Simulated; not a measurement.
Debugging cell relaxations under several functionals of N, space group P2_13 (Python API).

Notebook, run cell by cell (the value of a cell's last expression is shown):

**Cell 1**
```python
import dft
import numpy as np
```

**Cell 2**
```python
def edges_and_angles(cell):
    cell = np.asarray(cell)
    a, b, c = np.linalg.norm(cell, axis=1)
    cosines = cell[1] @ cell[2] / (b * c), cell[0] @ cell[2] / (a * c), cell[0] @ cell[1] / (a * b)
    return (a, b, c, *np.degrees(np.arccos(cosines)))
```

**Cell 3**
```python
lattice = dft.Lattice.of(
    (5.60540879, 0.0, 0.0),
    (0.0, 5.60540879, 0.0),
    (0.0, 0.0, 5.60540879),
)
sites = [
    ('N', (0.47679036, 0.97679036, 0.52320964)),
    ('N', (0.97679036, 0.52320964, 0.47679036)),
    ('N', (0.02320964, 0.02320964, 0.02320964)),
    ('N', (0.52320964, 0.47679036, 0.97679036)),
]
structure = dft.Crystal(lattice=lattice)
for symbol, position in sites:
    structure = structure.atom(symbol, position)
```

**Cell 4**
```python
job = (
    structure.calculation()
    .basis(420)
    .kpoints(4)
    .occupations('Fixed')
    .scf(tolerance=1e-09)
    .relax(cell=True, force_tolerance=0.01)
)
```

**Cell 5**
```python
levels = [('pbesol', 'd3bj'), ('lda', 'none'), ('pbesol', 'none')]
print('level            a       b       c    alpha   beta  gamma  V/atom  steps')
for name, dispersion in levels:
    seen = []
    run = job.functional(name, dispersion=dispersion).session().plan()
    result = run.execute(on_event=lambda e: seen.append(e) if e['event'] == 'relax_step' else None)
    cell = result.lattice.cell_ang
    label = name if dispersion == 'none' else f'{name}+{dispersion}'
    print('{:13s} {:7.4f} {:7.4f} {:7.4f} {:6.2f} {:6.2f} {:6.2f}'.format(label, *edges_and_angles(cell)), f'{abs(np.linalg.det(cell)) / len(result.lattice.sites):7.3f} {len(seen):5d}')
```
Output:
```text
level            a       b       c    alpha   beta  gamma  V/atom  steps
DeckWarning: relax.cell: scf.convergence.dr2_threshold = 1e-9 eV is looser than the 4e-10 eV advised for a relaxation that steers and ends on the stress (1e-10 eV for each atom of the cell: 4). What [...]
RunWarning: iter 1: σ=0 fill of 10 bands saw a band overlap (occupied -4.5857 eV > unoccupied -4.7598 eV) — on an unconverged iterate often a transient of an unconverged empty band; one that stands [...]
RunWarning: a fill by count may have filled part of one level: at k-index 10 the highest filled band, 11.621468 eV, and the lowest empty band, 11.621468 eV, stand 3.553e-15 eV apart, within the [...]
RunWarning: the bands overlap at the fill by count (10 filled at each k-point of a channel): the highest filled level, 11.621468 eV at k-index 10, stands 4.0034 eV over the lowest empty one, 7.618027 [...]
pbesol+d3bj    3.1109  3.1109  3.1109  90.00  90.00  90.00   7.527    18
lda            3.0889  3.0889  3.0889  90.00  90.00  90.00   7.368    15
pbesol         3.1152  3.1152  3.1152  90.00  90.00  90.00   7.558    15
```

No error stopped it. What is wrong with the input all the same?

The fault: fixed occupations, though the bands overlap at this level of theory. The change:

```diff
--- before
+++ after
@@
     .kpoints(4)
-    .occupations('Fixed')
+    .occupations('fermi_dirac', width=0.1)
     .scf(tolerance=1e-09)
```

Notebook, run cell by cell (the value of a cell's last expression is shown):

(earlier cells as before)

In [4]:
```python
job = (
    structure.calculation()
    .basis(420)
    .kpoints(4)
    .occupations('fermi_dirac', width=0.1)
    .scf(tolerance=1e-09)
    .relax(cell=True, force_tolerance=0.01)
)
```

In [5]:
```python
levels = [('pbesol', 'd3bj'), ('lda', 'none'), ('pbesol', 'none')]
print('level            a       b       c    alpha   beta  gamma  V/atom  steps')
for name, dispersion in levels:
    seen = []
    run = job.functional(name, dispersion=dispersion).session().plan()
    result = run.execute(on_event=lambda e: seen.append(e) if e['event'] == 'relax_step' else None)
    cell = result.lattice.cell_ang
    label = name if dispersion == 'none' else f'{name}+{dispersion}'
    print('{:13s} {:7.4f} {:7.4f} {:7.4f} {:6.2f} {:6.2f} {:6.2f}'.format(label, *edges_and_angles(cell)), f'{abs(np.linalg.det(cell)) / len(result.lattice.sites):7.3f} {len(seen):5d}')
```
```text
level            a       b       c    alpha   beta  gamma  V/atom  steps
DeckWarning: relax.cell: scf.convergence.dr2_threshold = 1e-9 eV is looser than the 4e-10 eV advised for a relaxation that steers and ends on the stress (1e-10 eV for each atom of the cell: 4). What an SCF threshold leaves in a stress goes as its square root, and in the free energy as the threshold itself, and one threshold admits the most on a small cell: of the crystals measured, under no [...]
pbesol+d3bj    3.0588  3.0588  3.0588  90.00  90.00  90.00   7.155    17
lda            3.0416  3.0416  3.0416  90.00  90.00  90.00   7.035    15
pbesol         3.0683  3.0683  3.0683  90.00  90.00  90.00   7.221    16
```

Notes:
- Dispersion corrections can be off by several per cent in the lattices of metals, and by several GPa in the pressure at a fixed cell.
- The mesh is modest for a metal, so energies can be off by several to tens of meV an atom and pressures by half a GPa or more; differences at equal mesh fare better.
- No spin polarisation was allowed.
- The cell relaxed to the group P4_332; tensors and edges are in the axes of the typed cell.
- This isn't the structure that N takes at ambient conditions.
- Warnings are shown shortened and without file and line.
- It ran for 96 s on 1 thread of Arm Neoverse V2 (shared host), peak memory 0.46 GiB.
